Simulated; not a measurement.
# Be2B under strains and displacements

All numbers below come from DFT PBE, scalar-relativistic, plane waves, PAW.

Settings: cutoff 420 eV, Γ-centred mesh 16×16×16 on the computed 3-atom cell, Gaussian smearing of 0.10 eV; no spin polarisation.

Reference cell:

```xyz
3
Lattice="0.0000 2.3350 2.3350 2.3350 0.0000 2.3350 2.3350 2.3350 0.0000" Properties=species:S:1:pos:R:3 pbc="T T T"
Be    1.1675    1.1675    1.1675
Be    3.5025    3.5025    3.5025
B     0.0000    0.0000    0.0000
```

Each variant moves atoms of this cell by the vectors given, if any (Å), and then applies a symmetric strain (tensor components, Cartesian axes). The reference cell isn't relaxed at this level. Energies are per atom at zero smearing, counted from the lowest variant. Pressure is positive in compression.

1. strain (xx yy zz yz xz xy, %) 0.04 0.04 0.04 0.00 0.00 0.00
2. strain (xx yy zz yz xz xy, %) 2.97 2.97 2.97 0.00 0.00 0.00
3. strain (xx yy zz yz xz xy, %) -0.76 -0.76 -0.76 0.00 0.00 0.00
4. strain (xx yy zz yz xz xy, %) 3.49 3.49 3.49 0.00 0.00 0.00

| result | ΔE (meV/atom) | P (GPa) |
| --- | --- | --- |
| A | 72.9 | -17.23 |
| B | 88.5 | -18.43 |
| C | 0.0 | -5.81 |
| D | 9.2 | -8.70 |

(1) Which variant gave which result?

## Answers

(1) A is 2, B is 4, C is 3, D is 1. The pressure falls as the cell grows: from the smallest volume to the largest the variants are 3, 1, 2, 4.

Timing: 4 timed runs behind this (PBE single point; inputs of 3 atoms) took 4 to 5.5 s of wall time each, on one thread (processor not recorded). Launch command: `dft run input.yaml --threads 1 --pin off --max-ram 1331MiB --backend cpu --events-out ev --progress --plain --runs-dir out`. The program was a development build.
